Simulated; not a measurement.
**MgCr2O4: predicting SCF behaviour**

We look at MgCr2O4: a measured crystal structure (space group Fd-3m), with 14 atoms per cell. Source: COD entry 9006185; it may be a high-temperature, high-pressure or metastable form.

```xyz
14
Lattice="0.0000 4.1670 4.1670 4.1670 0.0000 4.1670 4.1670 4.1670 0.0000" Properties=species:S:1:pos:R:3 pbc="T T T"
Mg    6.2506    6.2506    6.2506
Mg    4.1670    4.1670    4.1670
Cr    1.0418    1.0418    1.0418
Cr    1.0418    3.1253    3.1253
Cr    3.1253    3.1253    1.0418
Cr    3.1253    1.0418    3.1253
O     7.3840    7.3840    7.3840
O     3.0336    5.3005    5.3005
O     5.1171    5.1171    7.3840
O     5.3005    3.0336    5.3005
O     7.3840    5.1171    5.1171
O     3.0336    3.0336    3.0336
O     5.1171    7.3840    5.1171
O     5.3005    5.3005    3.0336
```

Site labels below count the atoms in this order, from 1.

Computed with DFT, PBE, PAW, plane waves, scalar-relativistic in a development build ahead of 0.2.0.

| Setting | Value |
| --- | --- |
| Plane-wave cutoff | 420 eV |
| k-point mesh | 3×3×3 (Γ-centred) |
| Occupations | Gaussian smearing, 0.03 eV |
| Spin | collinear, starting moments Cr3 3.00, Cr4 3.00, Cr5 3.00, Cr6 3.00 μB |

Site moments are integrals over atomic spheres and don't add up to the total.

The starting density is a sum of atomic densities. β is the mixing step of the charge; the magnetisation has a step of its own, which the program sets unless it is named.

A semilocal functional without U tends to delocalise d and f electrons, and can give a metal where the real compound is an insulator. Gaps of semilocal functionals run low against measured ones. Only one magnetic start was run, with no search, so the state need not be the lowest.

Default run: converged in 10 iterations, ferromagnetic, site moments Cr3 2.42, Cr4 2.42, Cr5 2.42, Cr6 2.42 μB, total 12.00 μB per cell, a gap of 1.01 eV on the k-mesh. The search for lower states is off, and runs that name a mixer don't switch to direct minimisation.

What happens with Broyden, β 0.3, history 2, no preconditioner (limit 100 iterations)?

Converged in 15 iterations: the same free energy.

What happens with unknown smearing fermi?

Input refused. YAML parse error: error: line 31 column 26: unknown occupation method `fermi` (expected fermi_dirac | gaussian | methfessel_paxton | cold | fixed | tetrahedron | tetrahedron_uncorrected | explicit) [...]

Outcome with Broyden, β 0.4, magnetisation mixing 0.4 (limit 100 iterations)?

Converged in 12 iterations: the same free energy.

Change to fixed occupations (limit 100 iterations). Does it converge, and to what?

Input refused. inconsistent input (scf.occupations.method, magnetization): a σ = 0 step fill (method: fixed, or a smearing width below the step floor) with no hard lock on the total moment puts the same N_el/2 bands in each spin channel, which gives a total moment of zero, but the starting moments sum to +12.0000 μB; [...]

Rank these settings by the iterations they needed, fewest first.
A. direct minimisation
B. linear mixing, β 0.1, no preconditioner
C. Broyden, β 0.7, preconditioner Kerker
D. default SCF settings
E. Broyden, β 0.3, history 2, no preconditioner

D (10), A (14), E (15), C (17), B (88).

The run was started with:
```sh
dft run input.yaml --threads 2 --pin off --max-ram 5120MiB --backend cpu --events-out ev --progress --plain --runs-dir out
```

Machine: 2 threads of Intel(R) Xeon(R) Platinum 8124M CPU @ 3.00GHz (Skylake/Cascade Lake), with other jobs on the host.

Estimate the wall time and peak memory of the default run on this machine.

7.6 s, 0.56 GiB (10 iterations, 4 k-points after symmetry).
